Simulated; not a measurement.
**BP (F-43m), symmetry broken, then relaxed**

These are results of an electronic-structure code, DFT r2SCAN, scalar-relativistic, plane waves, PAW, not measurements. The runs took a 500 eV cutoff, a Γ-centred 8×8×6 mesh and Gaussian smearing (0.05 eV). No spin polarisation. Energies are free energies at this smearing, counted from the undisturbed cell; pressure is positive in compression.

The starting cell (relaxed at this level):

```yaml
crystal:
  lattice:
    - [0.00000, -2.26827, -2.26827]
    - [0.00000, 2.26827, -2.26827]
    - [4.53653, 0.00000, 0.00000]
  atoms:
    - { symbol: B, position: [0.50000, 0.50000, 0.50000] }
    - { symbol: B, position: [0.00000, 0.00000, 0.00000] }
    - { symbol: P, position: [0.00000, 0.50000, 0.25000] }
    - { symbol: P, position: [0.50000, 0.00000, 0.75000] }
```

The atoms are displaced (Å, in the unstrained cell):

```
atom ux uy uz
  B1  -0.028   0.155  -0.098
  B2  -0.096   0.029   0.036
  P3   0.130  -0.039   0.019
  P4  -0.005  -0.144   0.043
```

Cell and atoms are then relaxed.

Problem. Does the relaxation return to the undisturbed structure?

Solution. Yes (up to a choice of domain or origin): same space group and volume, and an energy 0.0 meV/atom from it. The disturbance itself cost 347.7 meV/atom. The final space group reads F-43m (tolerance 0.05 Å) and the volume changes by 0.00 %.

Final structure:

```
B P
1.0
     0.00000   -2.26840   -2.26839
     0.00000    2.26840   -2.26839
     4.53605    0.00000    0.00000
B P
2 2
Direct
  0.50000 0.50000 0.50000
  0.00000 0.00000 0.00000
  0.00000 0.50000 0.25000
  0.50000 0.00000 0.75000
```

The relaxation, step by step (energy from the first step; small jumps at an unchanged geometry come where the plane waves are selected anew for the new cell):

| step | ΔE (meV/atom) | largest force component (eV/Å) | pressure (GPa) |
| --- | --- | --- | --- |
| 1 | 0.0 | 5.063 | 7.46 |
| 2 | -236.7 | 2.695 | 2.62 |
| 3 | -347.5 | 0.034 | 0.72 |
| 4 | -347.7 | 0.001 | 0.19 |
| 5 | -347.7 | 0.000 | 0.00 |
| 6 | -347.7 | 0.000 | 0.00 |

Cost: 3 runs of about 1.6 core-minutes in all, on Intel Xeon 6975P-C (Granite Rapids) (shared hosts).